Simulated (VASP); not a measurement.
# AgBr: optical spectrum of independent particles, by functional and spin-orbit coupling

AgBr, Fm-3m (no. 225), 2 atoms in the cell.

| Functional | Spin-orbit coupling | ε at zero frequency, electronic | Refractive index at 633 nm | Refractive index at 1064 nm | Direct gap on the mesh (eV) | Time (s) |
|---|---|---|---|---|---|---|
| PBE | no | 6.22 | 2.70 | 2.55 | 2.60 | 4.4 |
| LDA | no | 6.71 | 2.86 | 2.67 | 2.33 | 4.7 |
| PBEsol | no | 6.52 | 2.79 | 2.62 | 2.45 | 5.5 |
| r2SCAN | no | 5.29 | 2.42 | 2.34 | 3.27 | 22 |
| SCAN | no | 5.39 | 2.45 | 2.36 | 3.18 | 17 |
| PBE | yes | 6.24 | 2.71 | 2.56 | 2.42 | 15 |

Limits: The pull between electron and hole is left out; the onset follows the functional's gap, which semilocal functionals usually make too small.

## Input of the first row

INCAR:
```
SYSTEM = AgBr
PREC = Accurate ; ENCUT = 290
ISMEAR = 0 ; SIGMA = 0.02
EDIFF = 1E-7 ; LASPH = .True.
KPAR = 4 ; LWAVE = .True.
LCHARG = .False. ; LOPTICS = .True.
ALGO = Normal ; NBANDS = 25
NEDOS = 2000 ; CSHIFT = 0.1
GGA = PE
```

KPOINTS:
```
k-points
0
Gamma
  10 10 10
```

POSCAR:
```
AgBr
1.0
    0.0000000000      2.8701500000      2.8701500000
    2.8701500000      0.0000000000      2.8701500000
    2.8701500000      2.8701500000      0.0000000000
Ag Br
1 1
Direct
    0.0000000000      0.0000000000      0.0000000000
    0.5000000000      0.5000000000      0.5000000000
```

Commands:
```
cat potpaw_PBE.64/Ag/POTCAR potpaw_PBE.64/Br/POTCAR > POTCAR
mpirun -np 4 vasp_std > vasp.out
```

Changes of the last row against the first:
```
- NBANDS = 25
+ NBANDS = 50
+ LSORBIT = True
+ MAGMOM = 6*0
+ GGA_COMPAT = False
- mpirun -np 4 vasp_std > vasp.out
+ mpirun -np 4 vasp_ncl > vasp.out
```

VASP 6.6.1 took 4.4 s on 4 cores (Intel Xeon 6975P-C (Granite Rapids)), a shared host.
